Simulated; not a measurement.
# NaH₄ClO₂: ¹⁷O NMR of the central transition

Cell: a COD entry whose atoms were relaxed with PBE, the cell held.

Space group P2_1/c (No. 14); a = 6.3313, b = 10.1178, c = 6.5029 Å, β = 114.41°.

```
site  Wyckoff  site symmetry       x       y       z
  Na       4e              1  0.0177  0.1692  0.4508
  H5       4e              1  0.7694  0.4141  0.2192
  H9       4e              1  0.6238  0.3059  0.0557
 H13       4e              1  0.3857  0.5214  0.2539
 H17       4e              1  0.2520  0.4575  0.3851
  Cl       4e              1  0.2936  0.1194  0.2117
 O25       4e              1  0.7806  0.3231  0.1698
 O29       4e              1  0.2321  0.4884  0.2344
```

One atom of each set is listed.

The numbers come from a DFT calculation (PBE, plane waves and PAW, scalar-relativistic, 420 eV cutoff, Γ-centred 4×2×3 k-points, Fermi–Dirac smearing 0.02 eV).

¹⁷O has I = 5/2 and Q = -25.58 mb (Pyykkö 2018); at 11.7 T its Larmor frequency is ν₀ = 67.6 MHz. Only the quadrupole interaction is simulated: positions count from each site's isotropic chemical shift, and J coupling is left out, as are shift anisotropy and dipolar coupling, which fast spinning averages.

Problem. Give C_Q, η, the quadrupolar product P_Q = |C_Q|(1 + η²/3)^½, the second-order isotropic shift and the breadth of the pattern (fast magic-angle spinning) for each O site.

Solution. 

| site | first shell | C_Q (MHz) | η | P_Q (MHz) | δ_QIS (ppm) | breadth (kHz) |
| --- | --- | --- | --- | --- | --- | --- |
| O25 | 2 H at 0.98–0.99 Å, angle 103°; also 2 Na at 2.40–2.46 Å | 8.96 | 0.77 | 9.79 | -126 | 19.4 |
| O29 | 2 H at 0.99 Å, angle 105°; also 2 Na at 2.39 Å | 8.63 | 0.80 | 9.51 | -119 | 18.2 |

δ_QIS = −(ν_Q²/30ν₀²)[I(I+1) − 3/4](1 + η²/3) × 10⁶ ppm with ν_Q = 3|C_Q|/[2I(2I−1)]; it falls as 1/B₀² in ppm, and the breadth as 1/B₀ in kHz.

The broadest static pattern spans 63 kHz. The table holds for spinning faster than that; slower spinning leaves sidebands.

Cost: the run behind this (32 atoms in its input) took 3.1 min of wall time on one thread of Arm Neoverse V1. Launch command: `dft run input.yaml --threads 1 --pin off --max-ram 3072MiB --backend cpu --events-out ev --progress --plain --runs-dir out`. The host was shared, so the time is rough. The program was a development build.
